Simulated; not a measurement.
SrAlGeH: the effect of target pressure

Crystal: SrAlGeH.

```
Sr Ge Al H
1.0
     4.26579    0.00000    0.00000
    -2.13290    3.69428    0.00000
     0.00000    0.00000    4.96727
Sr Ge Al H
1 1 1 1
Direct
  0.33333 0.66667 0.00460
  0.66667 0.33333 0.56130
  0.00000 0.00000 0.45805
  0.00000 0.00000 0.10525
```

The cell comes from a database or a generator and needn't be the stable form of this composition.

Alike in all runs:

| Quantity | Value |
| --- | --- |
| Program | unnamed code |
| Task | relaxation of cell and atoms |
| Functional | r2SCAN |
| Potentials or basis | built-in PAW |
| Cutoff | 500 eV (not typed: the program's choice for these potentials) |
| k mesh | 7 × 7 × 6 |
| Occupations | fermi-dirac, width 0.05 eV |
| Spin | no spin polarisation |

Each run relaxes the cell or the atoms first.

One run gave: relaxed volume 19.42 Å³/atom; gap on the mesh 1.04 eV. Which target pressure did it use?
A. 2 GPa
B. 20 GPa
C. 5 GPa
D. 0 GPa
E. 10 GPa

D.

```csv
target pressure,relaxed volume (Å³/atom),gap on the mesh (eV)
0 GPa,19.42,1.04
2 GPa,18.71,1.01
5 GPa,17.82,0.94
10 GPa,16.65,0.86
20 GPa,14.86,0.75
30 GPa,13.70,0.69
```

Caveats: odd divisions of the mesh miss points on the zone boundary, where band edges often lie, so the gap on the mesh can be too wide; the plane-wave basis is chosen anew once the cell has moved, so the energies of steps on either side of that aren't comparable; the PAW data sets come from PBE, with cores solved anew for the run's functional, which leaves a small shift of forces and pressure; the volume moved by over 15 % (some runs).

A k mesh can miss the band edges.

Run times: 6 timed runs behind this (r2SCAN cell relaxation; inputs of 4 atoms) took 65 to 89 s of wall time each (median 72 s), on 2 threads of Arm Neoverse V1. Launch command: `dft run input.yaml --threads 2 --pin off --max-ram 5632MiB --backend cpu --events-out ev --progress --plain --runs-dir out`. The hosts were shared, and the program was a development build.
